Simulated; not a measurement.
**LaS: the relaxed cell by functional**

The starting cell is an entry of the Crystallography Open Database (1970):

```
CELL_PARAMETERS angstrom
0.00000 2.92700 2.92700
2.92700 0.00000 2.92700
2.92700 2.92700 0.00000
ATOMIC_POSITIONS crystal
La 0.00000 0.00000 0.00000
S 0.50000 0.50000 0.50000
```

Atoms and cell were relaxed at zero pressure with plane-wave PAW DFT (one set of PAW datasets, made under PBE, for all functionals; 420 eV, r2SCAN 500 eV; 9×9×9 Γ-centred mesh, fermi-dirac occupations of width 0.100 eV; no spin polarisation, no spin-orbit coupling, no dispersion correction), keeping the symmetry (Fm-3m, No. 225).

Problem. How do the functionals compare with each other and with the entry?

Solution. The relaxed conventional cells:

```json
{"functional": "LDA", "a (Å)": "5.769", "volume (Å³/atom)": "24.00", "formation energy (eV/atom)": "-2.296"}
{"functional": "PBEsol", "a (Å)": "5.806", "volume (Å³/atom)": "24.47", "formation energy (eV/atom)": "-2.246"}
{"functional": "PBE", "a (Å)": "5.884", "volume (Å³/atom)": "25.47", "formation energy (eV/atom)": "-2.176"}
{"functional": "r2SCAN", "a (Å)": "5.889", "volume (Å³/atom)": "25.53", "formation energy (eV/atom)": "-2.438"}
{"functional": "the entry", "a (Å)": "5.854", "volume (Å³/atom)": "25.08", "formation energy (eV/atom)": "–"}
```

LDA gives the smallest volume and r2SCAN the largest, 6.4 % more. Against the entry's volume: LDA -4.3 %, PBEsol -2.4 %, PBE +1.6 %, r2SCAN +1.8 %; PBE and r2SCAN come about as near. The formation energies span 0.26 eV an atom, lowest under r2SCAN.

Caveats: each relaxation keeps the start's symmetry, so a distorted cell may lie lower; computed cells are at 0 K with fixed nuclei, while the entry holds thermal expansion, often some tenths of a per cent in volume and more in soft crystals; formation energies are at zero smearing against the elements' usual phases under the same functional, gases as free molecules, uncorrected.

Cost: 5 timed runs behind this (inputs of 2 atoms) needed 4.5 to 14 s of wall time each (median 5.6 s), on 2 threads of Arm Neoverse V1. Launch command: `dft run input.yaml --threads 2 --pin off --max-ram 5632MiB --backend cpu --events-out ev --progress --plain --runs-dir out`. The hosts were shared, and the program was a development build.
